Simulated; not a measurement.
BeCo:

```xyz
2
Lattice="2.6060 0.0000 0.0000 0.0000 2.6060 0.0000 0.0000 0.0000 2.6060" Properties=species:S:1:pos:R:3 pbc="T T T"
Co    1.3030    1.3030    1.3030
Be    0.0000    0.0000    0.0000
```

| Quantity | Value |
| --- | --- |
| Program | unnamed code |
| Task | single point |
| Functional | PBEsol |
| Potentials or basis | all-electron LAPW, scalar-relativistic |
| Cutoff | 277 eV (chosen from the basis error) |
| Basis error allowed | 0.001 eV/atom |
| k mesh | 10 × 10 × 10 |
| Occupations | fermi-dirac, width 0.05 eV |
| Spin | collinear spin, ferromagnetic start |
| Starting moments | [2.0, 0.0] μB |

On this cell: pressure -9.0 GPa; largest force zero by symmetry; net moment 0.45 μB per cell; site moments Co +0.48; Be -0.02 μB; band gap on the k mesh none (metal or under the smearing width).

The same run follows on a disturbed copy (atoms moved at random, drawn with an rms of 0.05 Å):

```
Co Be
1.0
     2.60600    0.00000    0.00000
     0.00000    2.60600    0.00000
     0.00000    0.00000    2.60600
Co Be
1 1
Direct
  0.49708 0.50380 0.50797
  0.99031 0.99964 0.98884
```

Task: What changes?

Result: The energy (extrapolated to zero smearing) moves by +5.4 meV/atom; pressure -8.7 GPa; largest force 0.398 eV/Å; net moment 0.44 μB per cell; site moments Co +0.47; Be -0.01 μB; band gap on the k mesh none (metal or under the smearing width).

Forces in eV/Å, atoms in the order of the input:
```
Co  -0.131 -0.081 -0.367
Be   0.131  0.081  0.367
```

Stress tensor (GPa, compression positive):
```
-8.69  0.03  0.14
 0.03 -8.67  0.09
 0.14  0.09 -8.88
```

Cost: of two timed runs behind this (PBEsol single point; inputs of 2 atoms), the shorter needed 9.4 s of wall time and the longer 1.7 min, on 2 threads of Arm Neoverse V2. Launch command: `dft run input.yaml --threads 2 --pin off --max-ram 6144MiB --backend cpu --events-out ev --progress --plain --runs-dir out`. The hosts were shared with other jobs. The program was a development build.
